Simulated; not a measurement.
BaSO4:

```xyz
6
Lattice="0.0000 3.6988 3.6988 3.6988 0.0000 3.6988 3.6988 3.6988 0.0000" Properties=species:S:1:pos:R:3 pbc="T T T"
Ba    3.6988    3.6988    3.6988
S     0.0000    0.0000    0.0000
O     6.5366    6.5366    6.5366
O     6.5366    4.5598    4.5598
O     4.5598    4.5598    6.5366
O     4.5598    6.5366    4.5598
```

The cell comes from a database or a generator and needn't be the stable form of this composition.

| Item | Value |
| --- | --- |
| Program | unnamed code |
| Task | relaxation of cell and atoms |
| Functional | BLYP |
| Potentials or basis | built-in PAW |
| Cutoff | 420 eV (not typed: the program's choice for these potentials) |
| k mesh | 6 × 6 × 6 |
| Occupations | fermi-dirac, width 0.05 eV |
| Spin | no spin polarisation |

At the start: volume 16.87 Å³/atom.

**Question.** Where does the relaxation end?

**Answer.** It ends after 6 steps and the volume is 17.44 Å³/atom (+3.4 %); space group F-43m (No. 216, to 0.05 Å).

Step by step:
```
step  energy change (eV)  largest force (eV/Å)  volume (Å³)
   1              0.0000                0.3745       101.21
   2             -0.0085                0.1254       104.06
   3             -0.0086                0.0099       104.23
   4             -0.0203                0.0117       104.23
   5             -0.0192                0.0001       104.64
   6             -0.0209                0.0003       104.64
```

Final structure:
```
Ba S O
1.0
     0.00000    3.74015    3.74015
     3.74015    0.00000    3.74015
     3.74015    3.74015    0.00000
Ba S O
1 1 4
Cartesian
  3.7402 3.7402 3.7402
  0.0000 0.0000 0.0000
  6.6136 6.6136 6.6136
  6.6136 4.6068 4.6068
  4.6068 4.6068 6.6136
  4.6068 6.6136 4.6068
```

Caveat: the plane-wave basis is chosen anew once the cell has moved, so the energies of steps on either side of that aren't comparable; the pressure holds a Pulay correction of +0.6 GPa for the finite cutoff; the PAW data sets come from PBE, with cores solved anew for the run's functional, which leaves a small shift of forces and pressure.

The BLYP cell relaxation behind this (6 atoms in its input) took 34 s on 2 threads of Arm Neoverse N1, with a peak memory of 0.37 GiB. Launch command: `dft run input.yaml --threads 2 --pin off --max-ram 5632MiB --backend cpu --events-out ev --progress --plain --runs-dir out`. The host was shared, and the program was a development build.
